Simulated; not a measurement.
# Ni$_{3}$Sn: a faulty run and its cure

Someone meant to compute Ni$_{3}$Sn with PBE, plane waves and PAW and wrote this input.

```yaml
crystal:
  lattice:
    - [4.22470335, 0.0, 0.0]
    - [0.0, 5.27822197, 0.0]
    - [0.0, 0.0, 4.4973683]
  atoms:
    - { symbol: Ni, position: [0.5, 0.74814595, 0.83104506] }
    - { symbol: Ni, position: [0.5, 0.25185405, 0.83104506] }
    - { symbol: Ni, position: [0.0, 0.75185405, 0.16895494] }
    - { symbol: Ni, position: [0.0, 0.24814595, 0.16895494] }
    - { symbol: Ni, position: [0.0, 0.5, 0.69570259] }
    - { symbol: Ni, position: [0.5, 0.0, 0.30429741] }
    - { symbol: Sn, position: [0.5, 0.5, 0.32969023] }
    - { symbol: Sn, position: [0.0, 0.0, 0.67030977] }
basis:
  ecutwfc: 420
kpoints:
  mp_grid: { grid: [8, 8, 8] }
hamiltonian:
  xc: pbe
scf:
  occupations: { method: gaussian, width: 0.1 }
output:
  forces: true
  stress: true
  eigenvalues: true
magnetization:
  spin_orbit: true
```

Command:

```bash
dft run input.yaml --threads 2 --pin off --max-ram 5120MiB --backend cpu --events-out ev --progress --plain --runs-dir out
```

The program printed:

```text
Error: inconsistent input (magnetization.spin_orbit, magnetization.noncollinear): true requires noncollinear: true — spin–orbit coupling acts on 2-spinor wavefunctions; set both flags
```

Problem. What is the cause?
A. A cutoff meant in rydberg typed as eV
B. Spin-orbit coupling without non-collinear spin
C. A total moment locked at a wrong value
D. A Hubbard U on a shell that the atom lacks
E. A smearing that washes the moments out

Solution. B. The coupling acts on two-component spinors. The cure is the spin-orbit key removed, as no coupling was intended (to keep it, non-collinear spin must be switched on).

Mended input, as a difference:

```diff
-magnetization:
-  spin_orbit: true
```

The mended run converges, with a pressure of 6.73 GPa, a largest force of 0.035 eV/Å.

The mended run took 43 s on 2 threads of Intel(R) Xeon(R) Processor @ 2.70GHz (shared host), peak memory 0.95 GiB.